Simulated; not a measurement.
Crystal: TePd.

```xyz
4
Lattice="4.1521 0.0000 0.0000 -2.0760 3.5958 0.0000 0.0000 0.0000 5.6719" Properties=species:S:1:pos:R:3 pbc="T T T"
Te    2.0761    1.1986    4.2539
Te    0.0000    2.3972    1.4180
Pd    0.0000    0.0000    2.8359
Pd    0.0000    0.0000    0.0000
```

Base run:

```yaml
Program: an electronic-structure code
Functional: PBEsol
Potentials_or_basis: built-in PAW
Cutoff: "420 eV (not typed: the program's choice for these potentials)"
k_mesh: 7 × 7 × 5
Occupations: fermi-dirac, width 0.05 eV
Spin: no spin polarisation
Hubbard_terms: Pd d U = 6 eV
```

Its results: band gap on the k mesh none (metal or under the smearing width); pressure -0.4 GPa.

Question: The run is repeated on the same cell with these changes: hubbard terms from Pd d U = 6 eV to Pd d U = 8 eV. What comes out?

Answer: Band gap on the k mesh none (metal or under the smearing width); pressure 0.0 GPa.

Caveats: U without spin polarisation on a metal has little footing; the PAW data sets come from PBE, with cores solved anew for the run's functional, which leaves a small shift of forces and pressure; the U is typed as a test and isn't derived for this compound.

Of two timed runs behind this (inputs of 4 atoms), the shorter took 11 s of wall time and the longer 12 s, on 2 threads of Arm Neoverse V1. Launch command: `dft run input.yaml --threads 2 --pin off --max-ram 5632MiB --backend cpu --events-out ev --progress --plain --runs-dir out`. The hosts were shared, so the times are rough. The program was a development build.
